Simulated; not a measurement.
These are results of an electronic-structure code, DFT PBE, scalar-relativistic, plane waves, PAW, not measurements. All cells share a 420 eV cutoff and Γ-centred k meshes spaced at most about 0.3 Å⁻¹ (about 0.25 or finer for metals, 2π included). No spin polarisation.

These are static total energies at zero pressure.

Two forms of VH2 were relaxed alike.

1.

```
CELL_PARAMETERS angstrom
3.95346 0.00000 0.00000
0.00000 3.95346 0.00000
0.00000 0.00000 2.77617
ATOMIC_POSITIONS crystal
V 0.00000 0.00000 0.00000
V 0.50000 0.50000 0.50000
H 0.31243 0.31243 0.00000
H 0.18757 0.81243 0.50000
H 0.68757 0.68757 0.00000
H 0.81243 0.18757 0.50000
```

2.

```
CELL_PARAMETERS angstrom
0.00000 2.10500 2.10500
2.10500 0.00000 2.10500
2.10500 2.10500 0.00000
ATOMIC_POSITIONS crystal
V 0.00000 0.00000 0.00000
H 0.75000 0.75000 0.75000
H 0.25000 0.25000 0.25000
```

Question: Which is lower in energy, and by how much?

Answer: Cell 2 is lower, by 243 meV/atom. Cell 1 has the rutile type, space group P4_2/mnm (No. 136), 7.2 Å³/atom and no gap on its mesh; cell 2 has the fluorite type, space group Fm-3m (No. 225), 6.2 Å³/atom and no gap. Counting H atoms around V (those within 1.25 times the shortest such distance or 1.15 times the sum of covalent radii), cell 1 has V 6 and cell 2 has V 8. The denser one is the lower, and pressure would at first widen the difference. In cell 1, V is surrounded by 6 H at 1.74–1.75 Å and 2 V at 2.78 Å; H has 3 V at 1.74–1.75 Å. In cell 2, around V lie 8 H at 1.82 Å; around H lie 4 V at 1.82 Å and 6 H at 2.11 Å. Origin: cell 1, invented; cell 2, reached from a cell as deposited in COD, among other starts.

With hydrogen, zero-point motion can shift such differences by 10 meV/atom or more. Cells relaxed within their symmetry can be saddle points.
